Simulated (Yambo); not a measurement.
**RbH in Yambo: convergence with bands in self energy**

Crystal: RbH.

```
Rb H
1.0
     0.00000    3.01850    3.01850
     3.01850    0.00000    3.01850
     3.01850    3.01850    0.00000
Rb H
1 1
Cartesian
  0.0000 0.0000 0.0000
  3.0185 3.0185 3.0185
```

- Program: Yambo 5.3.0
- Task: G0W0 quasiparticle levels
- Functional: PBEsol
- Potentials or basis: PseudoDojo 0.4.1 SR PBEsol standard
- Cutoff: 980 eV
- Density cutoff: 3918 eV
- k mesh: 6 × 6 × 6
- Occupations: fixed
- Spin: no spin polarisation
- k mesh of the self-consistent run: 8 × 8 × 8
- Random integration of the Coulomb term: yes
- Direction of the field or of q to 0: x + y + z
- Broadening: 0.1 eV
- States corrected: Γ and the k points of the band edges
- Frequency dependence of W: plasmon pole
- Terminator of the band sum in the self-energy: none
- Quasiparticle equation: linearised (Newton)
- Imaginary frequency of the plasmon-pole fit: 27.2114 eV
- Bands in the response: 155
- Bands in the self-energy: 25
- Cutoff of the response matrix: 6 Ry
- Cutoff of exchange and Vxc: 72 Ry
- Bands corrected (first, last): [5, 6]

These are the settings of the first run; the series varies bands in self energy, with any setting tied to it.

Task: The values tried are 25, 45, 85, 155, loosest first. From which on does the quasiparticle gap at the points computed stay within 0.05 eV of the tightest run that finished?

Result: From 45 on.

```
bands in self energy  quasiparticle gap at the points computed (eV)
                  25                                          5.107
                  45                                          5.185
                  85                                          5.218
                 155                                          5.218
```

The tightest run that finished is the yardstick and may itself not be fully converged.

Caveat, for the tightest run too: this version prints the column dSc/dw multiplied by 27.2.

Cost: 4 timed runs behind this (inputs of 2 atoms) needed 19 to 93 s of wall time each, on one thread of Arm Neoverse V1. The hosts were shared with other jobs. The ground-state runs before Yambo's aren't counted.
